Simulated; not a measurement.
YSb:

```
Sb Y
1.0
     0.00000    3.09500    3.09500
     3.09500    0.00000    3.09500
     3.09500    3.09500    0.00000
Sb Y
1 1
Direct
  0.00000 0.00000 0.00000
  0.50000 0.50000 0.50000
```

```yaml
Program: an electronic-structure code
Task: relaxation of cell and atoms
Functional: PBE
Dispersion: D3(BJ)
Potentials_or_basis: all-electron LAPW, scalar-relativistic
Basis_error_allowed: 0.001 eV/atom
k_mesh: 8 × 8 × 8
Occupations: fermi-dirac, width 0.05 eV
Spin: no spin polarisation
```

At the start: volume 29.65 Å³/atom.

Problem. Where does the relaxation end?

Solution. Over 5 steps the energy falls by 5.6 meV/atom and the volume is 28.74 Å³/atom (-3.1 %); space group Fm-3m (No. 225, to 0.05 Å).

Step by step:
| step | energy change (eV) | largest force (eV/Å) | volume (Å³) |
| --- | --- | --- | --- |
| 1 | 0.0000 | 0.0000 | 59.29 |
| 2 | -0.0042 | 0.0000 | 56.10 |
| 3 | -0.0112 | 0.0000 | 57.54 |
| 4 | -0.0112 | 0.0000 | 57.48 |
| 5 | -0.0112 | 0.0000 | 57.48 |

Final structure:
```
CELL_PARAMETERS angstrom
0.00000 3.06303 3.06303
3.06303 0.00000 3.06303
3.06303 3.06303 0.00000
ATOMIC_POSITIONS crystal
Sb 0.00000 0.00000 0.00000
Y 0.50000 0.50000 0.50000
```

Cost: the PBE+D3(BJ) cell relaxation behind this (2 atoms in its input) needed 44 s of wall time on one thread of Arm Neoverse N1, with a peak memory of 0.31 GiB. Launch command: `dft run input.yaml --threads 1 --pin off --max-ram 3072MiB --backend cpu --events-out ev --progress --plain --runs-dir out`. The host was shared with other jobs. The program was a development build.
